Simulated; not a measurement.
# Charge transition levels of the Zn on the Ga site in AlGaN₂, term by term

All numbers below come from an electronic-structure code, DFT PBE, scalar-relativistic, plane waves, PAW. (420 eV cutoff, 2×2×2 k-mesh, shifted by half a step, Gaussian smearing of 0.01 eV, collinear spin in charge 0 alone)

Host crystal, relaxed:

```
Al Ga N
1.0
     3.16827    0.00000    0.00000
     0.00000    3.16827    0.00000
     0.00000    0.00000    4.46314
Al Ga N
1 1 2
Cartesian
  1.5841 1.5841 2.2316
  0.0000 0.0000 0.0000
  1.5841 0.0000 3.2950
  0.0000 1.5841 1.1681
```

The Zn on the Ga site was set at (0.000, 0.000, 0.000) of the host cell, in a supercell of 32 sites (358 Å³), relaxed at fixed cell in each charge q. The host's Kohn–Sham gap is 2.65 eV and its static dielectric constant 9.6 (mean). For each charge: the supercell's free energy over the neutral one with q electrons exchanged at the valence band top, F(q) − F(0) + qE_v; the image-charge term; and the term that aligns the potential far from the defect with the host's.

```json
{"q": "+1", "F(q) − F(0) + qE_v (eV)": "0.289", "image charge (eV)": "0.304", "alignment (eV)": "-0.181"}
{"q": "0", "F(q) − F(0) + qE_v (eV)": "0.000", "image charge (eV)": "0.000", "alignment (eV)": "0.000"}
{"q": "-1", "F(q) − F(0) + qE_v (eV)": "-0.038", "image charge (eV)": "0.304", "alignment (eV)": "0.105"}
```

Add the terms and find the levels between neighbouring charges, ε(q/q′) = [A(q′) − A(q)]/(q − q′), with and without the two corrections.

A(q): 0.412 eV for +1, 0.000 eV for 0, 0.371 eV for -1.
```tsv
level	corrected (eV over E_v)	uncorrected (eV)
(+1/0)	-0.41	-0.29
(0/-1)	0.37	-0.04
```

As a check, a point charge in a simple cubic cell of this volume has q²αe²/(2εL) = 0.298 q² eV (e² = 14.40 eV Å, α = 2.837, L = 7.10 Å); the shape of the real cell can change it somewhat. The term grows as q², so it pushes donor levels down and acceptor levels up. The program doubts the alignment for q = +1, -1, so levels beside it are uncertain by about that term.

Which of these charges is lowest with the Fermi level at the valence band top, at mid-gap and at the conduction band bottom?

The line A(q) + qE_F that lies lowest gives the charge: 0 at E_F = 0.00 eV, -1 at E_F = 1.32 eV, -1 at E_F = 2.65 eV. (+1/0) falls outside this Kohn–Sham gap, so the change of charge isn't reached within it; the real gap is usually wider and may hold a localised level, while a level that comes from a carrier in the host's bands only marks the band edge and moves with it. In charge +1, 0 the cell has partly filled levels, from a carrier spread over the host's bands, a defect level that the small cell broadens into a band, or a degenerate defect level that the symmetric start can't split, so the levels beside it are doubtful. In charge +1 the extra carrier may sit in the host's bands, sampled away from their edge; a term of -0.41 eV would put the level beside it at that edge (it also undoes corrections that don't apply to a spread carrier) and isn't included above. Charges beyond those computed could lie lower near the band edges.

The neutral defect forms at 2.58 eV with atoms taken from and returned to the elements. What are the formation energies at those three Fermi levels, and what share of sites would hold the defect at 1200 K with E_F at mid-gap, if the host still stood at that temperature?

E_f = E_f(0) + A(q) + qE_F = 2.58, 1.63, 0.30 eV. In the dilute limit the share is exp(−E_f/k_BT) = exp(−1.625/0.1034) = 1.5×10⁻⁷, leaving out degeneracy and vibrational entropy. Both elements stand at their elemental potentials, a limit that the host or competing compounds often put out of reach. The small cell and the narrow Kohn–Sham gap leave errors of tenths of an eV or more, which change the share by orders of magnitude.

Run times: 8 of the runs behind this took 1.9 to 75 s of wall time each (median 20 s), on 1 to 4 threads of Arm Neoverse N1 or Arm Neoverse V1 (where recorded). Of these: PBE single point, 12 s on 4 threads; PBE relaxation (3 runs), 29 to 75 s each on 4 threads. Launch command of the longest: `dft run input.yaml --threads 4 --pin off --max-ram 6144MiB --backend cpu --events-out ev --progress --plain --runs-dir out`. Each time covers all that its run computed. Some machines were shared with other jobs. The program was a development build.
